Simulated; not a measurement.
# BaAlSiH: a fit and a missing row

BaAlSiH, P3m1, a = 4.331 Å, c = 5.211 Å. The structure is a Materials Project entry; whether it is the stable form wasn't checked. The program: PBE, PAW, 420 eV, Γ-centred 6×6×6 mesh on 4 atoms, Gaussian smearing 0.02 eV; no spin polarisation. Shape and atoms are relaxed at each volume; pressure is positive in compression.

| V (Å³/atom) | P (GPa) |
| --- | --- |
| 18.619 | 7.51 |
| 19.254 | 5.22 |
| 19.889 | 3.23 |
| 20.524 | 1.50 |
| 21.158 | 0.00 |
| 21.793 | ? |
| 22.428 | -2.43 |
| 23.274 | -3.70 |

Take V0 = 21.158 Å³/atom, fit the third-order Birch–Murnaghan form to the other rows, and predict the missing pressure.

With the Eulerian strain f = ½[(V0/V)^(2/3) − 1] and y = P/[3f(1 + 2f)^(5/2)], the form is the line y = B0 + 1.5 B0 (B0′ − 4) f. Rows (f, y): 0.04448, 45.5; 0.03244, 45.8; 0.02105, 46.1; 0.01024, 46.4; -0.01906, 46.8; -0.03078, 47.0. Means f = 0.009728, y = 46.267; Σ(Δf)² = 0.004322, ΣΔfΔy = -0.08412; the slope is their ratio. y = 46.46 − 19.46 f GPa, so B0 = 46.5 GPa and B0′ = 4 + 2 × (-19.46)/(3 × 46.46) = 3.72. At V = 21.793, f = -0.00976, y = 46.65 and P = -1.30 GPa. The run gave -1.30 GPa, the same to the digits shown.

Wall-clock times with 4 atoms in the input, where recorded: PBE fixed-volume relaxation (7 runs), 25 to 31 s each; PBE cell relaxation, 44 s. They ran on one thread of Arm Neoverse V1. The times give a sense of scale, and aren't a controlled comparison. The hosts were shared, so the times are rough. The program was a development build.
